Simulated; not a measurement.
**Ni: density of states with PBEsol+U**

The system is Ni.

```
CELL_PARAMETERS angstrom
0.00000 1.73757 1.73757
1.73757 0.00000 1.73757
1.73757 1.73757 0.00000
ATOMIC_POSITIONS crystal
Ni 0.00000 0.00000 0.00000
```

```json
{
 "Program": "unnamed code",
 "Task": "density of states",
 "Functional": "PBEsol",
 "Potentials or basis": "all-electron LAPW, scalar-relativistic",
 "Cutoff": "320 eV (chosen from the basis error)",
 "Basis error allowed": "0.001 eV/atom",
 "k mesh": "13 × 13 × 13",
 "Occupations": "fermi-dirac, width 0.05 eV",
 "Spin": "collinear spin, ferromagnetic start",
 "Starting moments": "[1.0] μB",
 "Hubbard terms": "Ni d U = 8 eV"
}
```

The pressure is 33.4 GPa. The band gap on the k mesh is none (metal or under the smearing width), the net moment is 0.95 μB per cell and the absolute moment is 0.97 μB per cell. The site moments are Ni +0.94 μB.

Stress tensor (GPa, compression positive):
```
33.39  0.38 -0.38
 0.38 33.39  0.38
-0.38  0.38 33.39
```

Levels at points of the mesh, in eV from the Fermi level:
Spin up:
```
           k point  band 8  band 9  band 10  band 11  band 12  band 13
(0.00, 0.00, 0.00)   -5.53   -4.39    -4.39    23.22    27.62    27.62
```
Spin down:
| k point | band 6 | band 7 | band 8 | band 9 | band 10 | band 11 | band 12 | band 13 |
| --- | --- | --- | --- | --- | --- | --- | --- | --- |
| (0.00, 0.00, 0.00) | -4.78 | -4.78 | -3.69 | -3.69 | 2.56 | 23.45 | 27.72 | 27.72 |

States per cell in windows of 0.5 eV (zero at the Fermi level; states under -8 eV left out):
```csv
from (eV),up,down
-8.0,0.63,0.05
-7.5,0.54,0.18
-7.0,0.35,0.39
-6.5,0.41,0.27
-6.0,0.49,0.35
-5.5,0.64,0.52
-5.0,0.59,0.54
-4.5,0.56,0.46
-4.0,0.52,0.56
-3.5,0.24,0.50
-3.0,0.05,0.27
-2.5,0.04,0.13
-2.0,0.05,0.06
-1.5,0.05,0.06
-1.0,0.05,0.06
-0.5,0.05,0.07
0.0,0.05,0.07
0.5,0.05,0.08
1.0,0.05,0.09
1.5,0.05,0.10
2.0,0.05,0.12
2.5,0.05,0.18
3.0,0.05,0.26
3.5,0.04,0.22
4.0,0.04,0.13
4.5,0.04,0.08
5.0,0.03,0.06
5.5,0.04,0.05
```

Wall time 2.6 min on 2 threads of AMD EPYC 7R43 64-Core Processor (Zen 3), with other jobs on the host, peak memory 1.5 GiB.

Caveat: the magnetic state may not be the lowest; the pressure on the cell as given is tens of GPa; U is the effective U less J, on atomic orbitals that reach past the spheres; the U is typed as a test and isn't derived for this compound. The state reached can hang on the start; a lower one may exist.
